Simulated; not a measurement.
## How much do the gradients of BeH₂O₂ depend on the method?

Cell: a computed structure from the Materials Project (it need not be an observed phase) whose atoms were relaxed with PBE, the cell held.

```yaml
crystal:
  lattice:
    - [4.83632, 0.00000, 0.00000]
    - [0.00000, 4.84435, 0.00000]
    - [0.00000, 0.00000, 5.79268]
  atoms:
    - { symbol: Be, position: [0.57945, 0.17076, 0.87493] }
    - { symbol: Be, position: [0.07945, 0.32924, 0.12507] }
    - { symbol: Be, position: [0.92055, 0.82924, 0.37493] }
    - { symbol: Be, position: [0.42055, 0.67076, 0.62507] }
    - { symbol: H, position: [0.50190, 0.42377, 0.19442] }
    - { symbol: H, position: [0.00190, 0.07623, 0.80558] }
    - { symbol: H, position: [0.99810, 0.57623, 0.69442] }
    - { symbol: H, position: [0.49810, 0.92377, 0.30558] }
    - { symbol: H, position: [0.67363, 0.74911, 0.94468] }
    - { symbol: H, position: [0.17363, 0.75089, 0.05532] }
    - { symbol: H, position: [0.82637, 0.25089, 0.44468] }
    - { symbol: H, position: [0.32637, 0.24911, 0.55532] }
    - { symbol: O, position: [0.41494, 0.27439, 0.10663] }
    - { symbol: O, position: [0.91494, 0.22561, 0.89337] }
    - { symbol: O, position: [0.08506, 0.72561, 0.60663] }
    - { symbol: O, position: [0.58506, 0.77439, 0.39337] }
    - { symbol: O, position: [0.52433, 0.83576, 0.85637] }
    - { symbol: O, position: [0.02433, 0.66424, 0.14363] }
    - { symbol: O, position: [0.97567, 0.16424, 0.35637] }
    - { symbol: O, position: [0.47567, 0.33576, 0.64363] }
```

Atoms are numbered from 1 in the order listed; like atoms form one site, named after its first atom.

First run. Method: Kohn–Sham DFT, PBE, plane waves and PAW, scalar-relativistic, 420 eV cutoff, Γ-centred 4×4×4 k-points, Fermi–Dirac smearing 0.02 eV.

```json
{"site": "Be", "atom": "1", "V_zz (10²¹ V/m²)": "0.090", "η": "0.02"}
{"site": "H", "atom": "5", "V_zz (10²¹ V/m²)": "3.74", "η": "0.06"}
{"site": "O13", "atom": "13", "V_zz (10²¹ V/m²)": "11.47", "η": "0.57"}
{"site": "O17", "atom": "17", "V_zz (10²¹ V/m²)": "11.46", "η": "0.58"}
```

Second run. The same atoms and settings, except that the functional is r2SCAN and the cutoff is 500 eV.

(1) Given the first result, estimate the second.

Results:

(1) 

| site | atom | V_zz | η | change of V_zz |
| --- | --- | --- | --- | --- |
| Be | 1 | 0.085 | 0.17 | 0.00 |
| H | 5 | 3.66 | 0.06 | -0.08 |
| O13 | 13 | 12.00 | 0.54 | +0.53 |
| O17 | 17 | 11.99 | 0.54 | +0.53 |

The largest change of V_zz is on O13, from 11.47 to 12.00. In per cent, |V_zz| changes by -2 on H, +5 on O (all sites that start above 0.5).

For the second run: The largest force is 0.4 eV/Å, so the atoms aren't at the calculated equilibrium and relaxing them would move these values.

Time and hardware: of two timed runs behind this (inputs of 20 atoms), the shorter took 49 s of wall time and the longer 65 s, on one thread of Arm Neoverse V2. Launch command: `dft run input.yaml --threads 1 --pin off --max-ram 2560MiB --backend cpu --events-out ev --progress --plain --runs-dir out`. The hosts were shared with other jobs. The program was a development build.
